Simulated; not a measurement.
# Will it converge? Sr3V2O7

We look at Sr3V2O7: a measured crystal structure (space group I4/mmm), with 12 atoms per cell. Source: COD entry 7228252, which need not be the ambient phase.

```xyz
12
Lattice="-1.9195 1.9195 10.1310 1.9195 -1.9195 10.1310 1.9195 1.9195 -10.1310" Properties=species:S:1:pos:R:3 pbc="T T T"
Sr    0.0000    0.0000   10.1310
Sr    0.0000    0.0000    6.3983
Sr    0.0000    0.0000   13.8637
V     0.0000    0.0000    1.9512
V     0.0000    0.0000   18.3108
O     0.0000    0.0000    0.0000
O     0.0000    0.0000    3.9146
O     0.0000    0.0000   16.3474
O     0.0000    1.9195    1.9229
O     1.9195    0.0000    1.9229
O     1.9195    0.0000    8.2081
O     0.0000    1.9195    8.2081
```

Numbers behind element symbols give the atom's place in this list.

Level of theory: DFT, r2SCAN, PAW, plane waves, scalar-relativistic (development build ahead of 0.2.0).

| Setting | Value |
| --- | --- |
| Plane-wave cutoff | 500 eV |
| k-point mesh | 3×3×5 (Γ-centred) |
| Occupations | Fermi–Dirac smearing, 0.03 eV |
| Valence electrons | 98 |
| Spin | collinear, starting moments V4 2.00, V5 -2.00 μB |

The total moment includes the space between the atomic spheres.

The starting density is a sum of atomic densities. β is the mixing step of the charge; the magnetisation has a step of its own, which the program sets unless it is named.

A semilocal functional without U tends to delocalise d and f electrons, and can give a metal where the real compound is an insulator. Only one magnetic start was run, with no search, so the state need not be the lowest.

The mesh is coarse, so energy differences (and at times their sign) aren't converged. The mesh has less symmetry than the lattice, which lowers the symmetry of the run.

Default run: converged in 26 iterations, antiferromagnetic, site moments V4 0.74, V5 -0.74 μB, total 0.00 μB per cell, no gap on the k-mesh. The search for lower states is off, and runs that name a mixer don't switch to direct minimisation.

Problem. Outcome with iteration limit 10?

Solution. Not converged after 10 iterations. The run is cut off after 10 iterations, too early to settle (residual 9.9e+00 eV at the start, 6.1e-04 eV at the end).

Problem. Outcome with linear mixing, β 0.2, Kerker (limit 100 iterations)?

Solution. Not converged after 100 iterations. The residual is still falling at the end, but too slowly: by 4.4 decades in 100 iterations (from 9.9e+00 to 3.8e-04 eV); the run has run out of iterations.

Launched as:
```sh
dft run input.yaml --threads 2 --pin off --max-ram 5120MiB --backend cpu --events-out ev --progress --plain --runs-dir out
```

Machine: 2 threads of Arm Neoverse V2, on a shared host.

Problem. About how long does the default run take there, and how much memory does it need?

Solution. 2.3 min, 0.93 GiB (26 iterations, 16 k-points after symmetry).
